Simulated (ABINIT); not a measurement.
InP:

```xyz
4
Lattice="4.1681 0.0000 0.0000 -2.0841 3.6097 0.0000 0.0000 0.0000 6.8400" Properties=species:S:1:pos:R:3 pbc="T T T"
In    0.0000    2.4065    0.0013
In    2.0841    1.2032    3.4213
P     0.0000    2.4065    2.5637
P     2.0841    1.2032    5.9837
```

Measurements of this composition are mostly on another form, of space group No. 216.

| Item | Value |
| --- | --- |
| Program | ABINIT 10.8.3 (patched build) |
| Task | single point |
| Functional | PBE |
| Potentials or basis | JTH PAW PBE v2.0 |
| Cutoff | 599 eV |
| k mesh | 7 × 7 × 4 |
| Occupations | fermi-dirac, width 0.05 eV |
| Spin | no spin polarisation |

On this cell: pressure 1.7 GPa; largest force under 0.003 eV/Å; band gap on the k mesh 0.64 eV, direct.

The same run follows on a disturbed copy (atoms moved at random, drawn with an rms of 0.05 Å):

```
In P
1.0
     4.16811    0.00000    0.00000
    -2.08406    3.60969    0.00000
     0.00000    0.00000    6.83999
In P
2 2
Direct
  0.32242 0.66394 0.01045
  0.66149 0.32268 0.50119
  0.34331 0.66475 0.37255
  0.67453 0.34540 0.87668
```

**Question.** What does the disturbed cell give?

**Answer.** The energy moves by +15.2 meV/atom; pressure 1.9 GPa; largest force 0.935 eV/Å; band gap on the k mesh 0.54 eV, direct.

Forces in eV/Å, atoms in the order of the input:
```
In   0.372  0.366 -0.776
In   0.316  0.240  0.129
P   -0.321 -0.205  0.613
P   -0.367 -0.401  0.033
```

Stress tensor (GPa, compression positive):
```
 1.55 -0.03  0.79
-0.03  1.00  0.62
 0.79  0.62  3.09
```

Caveats: spin-orbit coupling is left out, which moves the levels of the heavy elements.

Of two timed runs behind this (PBE single point; inputs of 4 atoms), the shorter took 68 s of wall time and the longer 5.2 min, on one thread of Arm Neoverse V1. Launch command: `abinit run.abi > log 2>&1`. The hosts were shared with other jobs.
